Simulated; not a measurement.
The system is MnO.

```
Mn O
1.0
     0.00000    2.22391    2.22391
     2.22391    0.00000    2.22391
     2.22391    2.22391    0.00000
Mn O
1 1
Cartesian
  0.0000 0.0000 0.0000
  2.2239 2.2239 2.2239
```

The cell is a database's computed one.

Below is the output of the program for this cell. Logs are shortened: lines on timing, memory, paths and dates and some standing lists are left out, and cuts for length are marked.

```text
Warning: output.stress: scf.convergence.dr2_threshold = 1e-7 eV (the SCF's general default) is looser than the 2e-10 eV advised for a printed stress (1e-10 eV for each atom of the cell: 2). What an SCF threshold leaves in a stress goes as its square root, and in the free energy as the threshold itself, and one threshold admits the most on a small cell: of the crystals measured, under no hybrid functional and no lock of the moments, on runs that ended without the residual-converged pass, on stresses that held no estimate of that error, the worst erred by over 100 MPa in a component at 1e-7 eV an atom and by under 5 at 1e-10. Set scf.convergence.dr2_threshold to 2e-10 eV or tighter. The threshold is an SCF's pass mark: one that does not reach it within its budget of iterations ends unconverged, or closes short of it on a stop that the run arms, and scf.convergence.dr2_threshold's page says what that costs each kind of run
Warning: RAYON_NUM_THREADS=2 ignored (pool sized by the plan → 2); use --threads N
Engine: dft, aarch64-unknown-linux-gnu
Pseudopotentials: kind: paw
Pseudopotential: Mn, paw, valence charge 15, recommended cutoff 420 eV (normal), Mn.paw
Pseudopotential: O, paw, valence charge 6, recommended cutoff 420 eV (normal), O.paw
Functional definition: PBE
  parameter kappa = 0.804
  parameter beta = 0.06672455060314922
  exchange = pbe_x(kappa = kappa, mu = beta*pi^2/3)
  correlation = pbe_c(beta = beta)
Crystal: 2 atoms, lattice volume = 21.998 Å³
Basis set: ecut = 420 eV, 411 PW (Γ), exchange–correlation on 48×48×48 points (8 copies of the dense FFT grid, shifted against one another)
Bands: 16, of which v1, the nominal top of the filled ones, is band 11 counted from 1 (10 counted from 0)
Symmetry: 48 space group operations
Space group: Fm-3m (ITA 225), of the structure as read, at distance tolerance 2.8e-5 Å
Magnetic group: BNS 225.116 (UNI 1618), of the structure as read, at distance tolerance 2.8e-5 Å
k-points: 35 of 729
Non-local potential: Mn, projectors of the file, l = 0: 3, l = 1: 2, l = 2: 3, l = 3: 1
Non-local potential: O, projectors of the file, l = 0: 2, l = 1: 2, l = 2: 1
PAW form: soft (Blöchl's): semilocal exchange-correlation on the pseudo side does not see the compensation charge
PAW one-centre angular grid: Mn, 590 points (default); XC on 64 Gauss nodes
PAW one-centre angular grid: O, 110 points (default); XC on 64 Gauss nodes
Initial density: superposition of atomic densities (chi_scale 0.1, normalization cell, long waves kept (reshape's long-wave potential 0.00 eV rms))
Starting moments: Σ|m| = 2 μB on 1 of 2 sites
[... 13 lines left out ...]
SCF 1 converged in 10 iterations: F = -4464.738195 eV  dr2 = 1.95e-9
  greatest PAW one-centre occupation: 1.001 electrons in one spin orbital (limit 2), on the Mn atom at site 0 (counted from 0), in its partial waves of l = 1
SCF converged after 10 iterations
Stability checked in part: among states of this total moment the steps that led to this state did not find it unstable. No probe was made; neither looks for a lower state of another moment (fixed_total_moment; see scf.lower_state_search)
Magnetization: 2.0000 μB (11.5000 up, 9.5000 down)
Absolute magnetization: 2.0747 μB (∫|ρ↑−ρ↓|, with the PAW one-centre terms)
Spin contamination: 0.0285 ħ² per cell (⟨S²⟩ above its minimum at these occupations)
Per-site moments (μB) at R_I (Å): [(1.8775602924029502, 0.9173619274050001), (-0.024019611813109784, 0.9173619274050001)]
Free energy (F): -4464.738195 eV
Harris-Foulkes:  -4464.738195 eV  (|F-HF|=1.84e-9)
Internal energy: -4464.705988 eV  (E = F + TS)
E sigma→0 (E₀):  -4464.722092 eV
Entropy (-TS):   -0.032207 eV (-16.103 meV/atom)
Fermi energy:    13.102860 (↑ 12.553608, ↓ 13.652112) eV
--- Per-component energies (eV) ---
  E_band       = -252.273979
  E_kinetic    = 474.002454
  E_local      = -2222.957755  (includes V_loc(G=0)·N_el)
  E_nonlocal   = 296.420510
  E_hartree    = 887.941893
  E_xc         = -183.880374
  E_vxc        = -234.888583  (∫ρ·V_xc dr)
  E_paw        = -1461.663144  (= ΣΔE_a)
  E_vpaw       = -340.736314  (= ΣTr[D̂ρ^β])
  E_aug_tail   = 0.002353  (compensation charges beyond the density's cutoff)
  E_ewald      = -2254.571925
  E_smearing   = -0.032207  (= −TS)
  E_closure    = 0.000000  (closes the sum)
  Σ components = -4464.738195   (vs F -4464.738195, Δ=0.00e0)
--- Forces (eV/Å), atoms counted from 1 ---
  atom   1  Mn    -0.00000000     0.00000000    -0.00000000
  atom   2  O      0.00000000    -0.00000000    -0.00000000
  max |Σ_I F_I| component: 2.18e-29 eV/Å
--- Stress (GPa, compression-positive) ---
      -29.598011       0.000000      -0.000000
        0.000000     -29.598011      -0.000000
       -0.000000       0.000000     -29.598011
  P = ⅓ Tr σ = -29.5980 GPa (-295.980 kbar)
--- Band table (eV; the first three rows and the last of 70) ---
  k-point 0 ↑: bands = ["-67.3815", "-36.1176", "-36.1176", "-36.1176", "-7.2504", "9.1916", "9.1916", "9.1916", "10.8440", "10.8440", "10.8440", "11.6638", "11.6638", "13.0601", "27.7074", "29.8771"]
  k-point 1 ↑: bands = ["-67.3807", "-36.1253", "-36.1185", "-36.1185", "-7.1529", "8.3880", "8.8219", "8.8219", "10.9719", "10.9719", "11.0187", "12.0629", "12.0629", "13.8009", "26.3480", "29.4439"]
  k-point 2 ↑: bands = ["-67.3788", "-36.1449", "-36.1210", "-36.1210", "-6.8956", "7.0229", "8.1749", "8.1749", "11.2396", "11.2396", "11.3004", "12.8589", "12.8589", "15.2176", "24.1010", "28.0359"]
  k-point 34 ↓: bands = ["-65.2137", "-34.0528", "-34.0438", "-34.0273", "-6.3236", "6.6436", "7.1280", "7.4342", "13.1440", "13.5789", "13.8682", "14.3227", "14.6102", "21.0248", "21.9586", "22.4740"]
```

Task: What input gives this log?

Result: Single point with PBE, collinear spin, ferromagnetic start. The files as run (others can give the same):

input.yaml
```yaml
crystal:
  lattice:
    - [0.0, 2.2239077028, 2.2239077028]
    - [2.2239077028, 0.0, 2.2239077028]
    - [2.2239077028, 2.2239077028, 0.0]
  atoms:
    - { symbol: Mn, position: [0.0, 0.0, 0.0], spin: 2.0 }
    - { symbol: O, position: [0.5, 0.5, 0.5] }
hamiltonian:
  xc: pbe
  pseudopotentials: { kind: paw }
magnetization:
  spin_polarized: true
  initial_magnetization: 2.0
  spin_locking: { lock_magnetization: hard }
kpoints:
  mp_grid: { grid: [9, 9, 9] }
scf:
  occupations: { method: fermi_dirac, width: 0.05 }
  lower_state_search: "off"
output:
  forces: true
  stress: true
  eigenvalues: true
```

Potentials or basis: built-in PAW.
The run is started by
```bash
$ dft run input.yaml --threads 2 --pin off --max-ram 5632MiB --backend cpu --events-out ev --progress --plain --runs-dir out
```

Caveat: the pressure on the cell as given is tens of GPa; the pressure holds a Pulay correction of +0.6 GPa for the finite cutoff; the total moment is fixed, so each spin has its own Fermi level; a cell with one magnetic atom can't hold antiferromagnetic order, which such compounds often take; the thresholds are loose for stress.

Cost: the PBE single point behind this (2 atoms in its input) needed 1 s of wall time on 2 threads of Arm Neoverse V2, with a peak memory of 0.27 GiB. The host was shared with other jobs. The program was a development build.
